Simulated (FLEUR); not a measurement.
# TiSe (P6_3/mmc) in FLEUR: single point with PBE

Aim: the single point of TiSe with PBE.

Everything below comes from runs of FLEUR MaX-R8.1 (later development tree). Logs are shortened: lines on timing, memory, paths and dates and some standing lists are left out, and cuts for length are marked.

## 1. The crystal as given

The structure is hexagonal, space group P6_3/mmc (No. 194). Conventional cell: a = 3.559 Å, b = 3.559 Å, c = 6.220 Å, α = 90.00°, β = 90.00°, γ = 120.00°. Se (site symmetry -6m2) has 6 Ti at 2.58 Å as nearest neighbours. Around Ti (site symmetry -3m) lie 6 Se at 2.58 Å.

## 2. Single point, PBE

Input file inp.xml:

```xml
<?xml version="1.0" encoding="UTF-8" standalone="no"?>
<fleurInput fleurInputVersion="0.39">
   <comment>
      TiSe                                                                                                
   </comment>
   <calculationSetup>
      <cutoffs Kmax="3.93" Gmax="12.2" GmaxXC="12.2" numbands="0"/>
      <scfLoop itmax="60" minDistance="0.00001" maxIterBroyd="15" imix="Anderson" alpha="0.05" precondParam="0.0" spinf="2.0" sdNocoIR="T"/>
      <coreElectrons ctail="T" frcor="F" kcrel="0" coretail_lmax="0"/>
      <xcFunctional name="pbe" relativisticCorrections="F"/>
      <magnetism jspins="1"/>
      <soc l_soc="F" theta="0.0" phi="0.0" spav="F"/>
      <expertModes spex="0" secvar="F"/>
      <geometryOptimization l_f="T" forcealpha="1.0" forcemix="BFGS" epsdisp="0.0005" epsforce="0.0002"/>
      <ldaU l_linMix="F" mixParam="0.05" spinf="1.0"/>
   </calculationSetup>
   <cell>
      <bzIntegration valenceElectrons="56.0" mode="hist" fermiSmearingEnergy="0.00183747">
         <kPointListSelection listName="default-1"/>
         <!-- k-points included here -->
         <xi:include xmlns:xi="http://www.w3.org/2001/XInclude" href="kpts.xml"> </xi:include>
      </bzIntegration>
      <!-- symmetry operations included here -->
      <xi:include xmlns:xi="http://www.w3.org/2001/XInclude" href="sym.xml"> </xi:include>
      <bulkLattice scale="1.0">
         <bravaisMatrix>
            <row-1>    6.7255352774514003     0.0000000000000000     0.0000000000000000</row-1>
            <row-2>   -3.3627676387257002     5.8244844043802626     0.0000000000000000</row-2>
            <row-3>    0.0000000000000000     0.0000000000000000    11.7540964950119982</row-3>
         </bravaisMatrix>
      </bulkLattice>
   </cell>
   <atomSpecies>
      <species name="Selenium (Se)" element="Se" atomicNumber="34">
         <mtSphere radius="2.19" gridPoints="747" logIncrement="0.017"/>
         <atomicCutoffs lmax="9" lnonsphr="7"/>
         <electronConfig flipSpins="F">
            <coreConfig>(1s1/2) (2s1/2) (2p1/2) (2p3/2) (3s1/2) (3p1/2) (3p3/2)</coreConfig>
            <valenceConfig>(3d3/2) (3d5/2) (4s1/2) (4p1/2) (4p3/2)</valenceConfig>
            <stateOccupation state="(4p1/2)" spinUp="0.666667" spinDown="0.666667"/>
            <stateOccupation state="(4p3/2)" spinUp="1.333333" spinDown="1.333333"/>
         </electronConfig>
         <energyParameters s="4" p="4" d="4" f="4"/>
         <lo type="SCLO" l="2" n="3" eDeriv="0"/>
         <lo type="SCLO" l="0" n="4" eDeriv="2"/>
         <lo type="SCLO" l="1" n="4" eDeriv="2"/>
         <lo type="SCLO" l="3" n="4" eDeriv="2"/>
      </species>
      <species name="Titanium (Ti)" element="Ti" atomicNumber="22">
         <mtSphere radius="2.19" gridPoints="747" logIncrement="0.016"/>
         <atomicCutoffs lmax="9" lnonsphr="7"/>
         <electronConfig flipSpins="F">
            <coreConfig>(1s1/2) (2s1/2) (2p1/2) (2p3/2)</coreConfig>
            <valenceConfig>(3s1/2) (3p1/2) (3p3/2) (4s1/2) (3d3/2) (3d5/2)</valenceConfig>
            <stateOccupation state="(3d3/2)" spinUp="0.400000" spinDown="0.400000"/>
            <stateOccupation state="(3d5/2)" spinUp="0.600000" spinDown="0.600000"/>
         </electronConfig>
         <energyParameters s="4" p="4" d="3" f="4"/>
         <lo type="SCLO" l="0" n="3" eDeriv="0"/>
         <lo type="SCLO" l="1" n="3" eDeriv="0"/>
         <lo type="SCLO" l="1" n="3" eDeriv="1"/>
         <lo type="SCLO" l="2" n="3" eDeriv="2"/>
         <lo type="SCLO" l="3" n="4" eDeriv="2"/>
      </species>
   </atomSpecies>
   <atomGroups>
      <atomGroup species="Selenium (Se)">
         <relPos label="                   1">-1.000/3.000 1.000/3.000 -1.000/4.000</relPos>
         <relPos label="                   2">1.000/3.000 -1.000/3.000 1.000/4.000</relPos>
         <force calculate="T" relaxXYZ="TTT"/>
      </atomGroup>
      <atomGroup species="Titanium (Ti)">
         <relPos label="                   3">.0000000000 .0000000000 1.000/2.000</relPos>
         <relPos label="                   4">.0000000000 .0000000000 .0000000000</relPos>
         <force calculate="T" relaxXYZ="TTT"/>
      </atomGroup>
   </atomGroups>
   <output dos="F" band="F" slice="F">
      <checks vchk="F" cdinf="F"/>
      <bandDOS minEnergy="-.5*Htr" maxEnergy="0.5*Htr" sigma="0.015" storeEVData="T"/>
      <vacuumDOS vacdos="F" integ="F" star="F" nstars="0" locx1="0.0" locy1="0.0" locx2="0.0" locy2="0.0" nstm="0" tworkf="0.0"/>
      <unfoldingBand unfoldBand="F" supercellX="1" supercellY="1" supercellZ="1"/>
      <plotting iplot="0" polar="F">
         <plot TwoD="T" vec1="  1.0  0.0  0.0" vec2="  0.0  1.0  0.0" vec3="  0.0  0.0  1.0" zero="  0.0  0.0  0.0" file="plot"/>
      </plotting>
      <chargeDensitySlicing numkpt="0" minEigenval="0.0" maxEigenval="0.0" nnne="0" pallst="F"/>
      <specialOutput eonly="F"/>
      <moessbauerParams electricFieldGradient="T" isomerShift="T" coreHyperfine="T" valenceHyperfine="T"/>
      <magneticCircularDichroism mcd="F" energyLo="-10.0" energyUp="0.0"/>
   </output>
  <!-- We include the file relax.xml here to enable relaxations (see documentation) -->
  <xi:include xmlns:xi="http://www.w3.org/2001/XInclude" href="relax.xml"> <xi:fallback/> </xi:include>
</fleurInput>
```

Input file crystal.txt:

```
TiSe
&input cartesian=F /
3.5590000000  0.0000000000  0.0000000000
-1.7795000000  3.0821844121  0.0000000000
0.0000000000  0.0000000000  6.2200000000
1.8897261246
1.0 1.0 1.0

4
34 0.6666666667  0.3333333333  0.7500000000
34 0.3333333333  0.6666666667  0.2500000000
22 0.0000000000  0.0000000000  0.5000000000
22 0.0000000000  0.0000000000  0.0000000000

&kpt div1=9 div2=9 div3=5 gamma=T /
```

Potentials or basis: all-electron, FLAPW.

Launch:

```
inpgen -f crystal.txt -profile fastHighL
# inp.xml edited to the form shown
fleur_MPI
```

The program printed:

```text
Welcome to FLEUR        (www.flapw.de)
      MaX-Release 8.1          (www.max-centre.eu)

 ========== k-point set info ==========
 Selected k-point list: default-1
 k-point list type: mesh
 9 x 9 x 5
 Number of k points: 36

 ------------Calculation Setup---------------------------
 Number of MPI-tasks      :            1
 Number of PE/node        :            1
 Number of OMP-threads    :            1
 Most efficient MPI parallelization for:
           1           2           3           4           6           9          12          18          36
 Additional eigenvalue parallelization possible
 Number of basis functions:          653
 Approximate size of matrices (H+S) per k-point:         0.006 GB
 --------------------------------------------------------
 Iteration:     1   Distance:       5.13357281 me/bohr^3
 Iteration:     2   Distance:       4.80647367 me/bohr^3
 Iteration:     3   Distance:       1.78390435 me/bohr^3
 Iteration:     4   Distance:       0.87403266 me/bohr^3
 Iteration:     5   Distance:       0.72396787 me/bohr^3
 Iteration:     6   Distance:       0.17782475 me/bohr^3
 Iteration:     7   Distance:       0.16047428 me/bohr^3
 Iteration:     8   Distance:       0.06207254 me/bohr^3
 Iteration:     9   Distance:       0.00970624 me/bohr^3
 Iteration:    10   Distance:       0.01076755 me/bohr^3
 Iteration:    11   Distance:       0.00203580 me/bohr^3
 Iteration:    12   Distance:       0.00156259 me/bohr^3
 Iteration:    13   Distance:       0.00015198 me/bohr^3
 Iteration:    14   Distance:       0.00003730 me/bohr^3
 Iteration:    15   Distance:       0.00002797 me/bohr^3
 Iteration:    16   Distance:       0.00002498 me/bohr^3
 Iteration:    17   Distance:       0.00001204 me/bohr^3
 Iteration:    18   Distance:       0.00000414 me/bohr^3

 ********************************************************************
 Run finished successfully
 Stop message:
   Structural relaxation: Done
 ********************************************************************
```

It took 2.5 min on 1 thread of Arm Neoverse V1, shared host; peak memory 0.07 GiB.

What came out:

| Quantity | Value |
| --- | --- |
| Free energy | -178731.4965 eV |
| Band gap on the k mesh | none (metal or under the smearing width) |
| Valence electrons inside the program's atomic spheres | Se 14.02; Ti 9.99 (radii Se 2.19, Ti 2.19 bohr) |

Core levels (eV from the Fermi level):
```csv
atom,levels
1 Se,"1s1/2 -12496.6, 2s1/2 -1602.1, 2p1/2 -1436.7, 2p3/2 -1395.0, 3s1/2 -209.2, 3p1/2 -152.6, 3p3/2 -146.8"
2 Se,"1s1/2 -12496.6, 2s1/2 -1602.1, 2p1/2 -1436.7, 2p3/2 -1395.0, 3s1/2 -209.2, 3p1/2 -152.6, 3p3/2 -146.8"
3 Ti,"1s1/2 -4862.9, 2s1/2 -531.6, 2p1/2 -442.8, 2p3/2 -437.0"
4 Ti,"1s1/2 -4862.9, 2s1/2 -531.6, 2p1/2 -442.8, 2p3/2 -437.0"
```
